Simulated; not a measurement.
## CdTe: moving Te off its site

CdTe, F-43m, a = 6.410 Å (as given, not relaxed at this level: 4.2 GPa). The program: PBE, PAW, 420 eV, Γ-centred 8×8×8 mesh on 2 atoms, Gaussian smearing 0.05 eV; no spin polarisation.

```xyz
2
Lattice="0.0000 3.2050 3.2050 3.2050 0.0000 3.2050 3.2050 3.2050 0.0000" Properties=species:S:1:pos:R:3 pbc="T T T"
Cd    0.0000    0.0000    0.0000
Te    4.8075    4.8075    4.8075
```

Atom 2 (Te) moves by x along the unit vector (0.577, 0.577, 0.577), with its periodic images; all else is held. y is the free energy of the cell over the start, F the force along the path summed over the moved atoms.

| x (Å) | y (meV) | F (eV/Å) |
| --- | --- | --- |
| -0.1000 | 22.97 | 0.43 |
| -0.0750 | 13.34 | 0.34 |
| -0.0500 | 6.12 | 0.24 |
| -0.0250 | 1.58 | 0.12 |
| 0.0000 | 0.00 | 0.00 |
| 0.0250 | 1.69 | -0.14 |
| 0.0500 | 6.97 | -0.29 |
| 0.0750 | 16.19 | -0.45 |
| 0.0875 | ? | ? |
| 0.1000 | 29.74 | -0.63 |

Question: Fit y = c2 x² + c3 x³ + c4 x⁴ to the energies of the other rows, give the force constant, and predict energy and force of the missing row.

Answer: Least squares on the rows shown. y = 2611.7 x² + 3384.1 x³ + 2375.5 x⁴. The force constant is 2 c2 = 5.22 eV/Å², for the cell as given, at 4.2 GPa (for all images moving together, not for a lone atom). With two atoms in a cubic cell this is the optical mode at Γ without the LO field: ω = 521.5 √(2 c2/μ) = 154 cm⁻¹ for μ = 59.76 u. The force −dy/dx at the missing row is -0.54 eV/Å (computed -0.54). At x = 0.0875 the fit asked for gives 22.40 meV. The run gave 22.40 meV, the same to the digits shown.

Timing: 10 of the runs behind this (PBE single point; inputs of 2 atoms) took 1.6 to 3.8 s of wall time each (median 2.9 s), on 1 to 2 threads of AMD EPYC 9R45 (Zen 5) or Arm Neoverse V2. Launch command of the longest: `dft run input.yaml --threads 1 --pin off --max-ram 2560MiB --backend cpu --events-out ev --progress --plain --runs-dir out`. The hosts were shared with other jobs. The program was a development build.
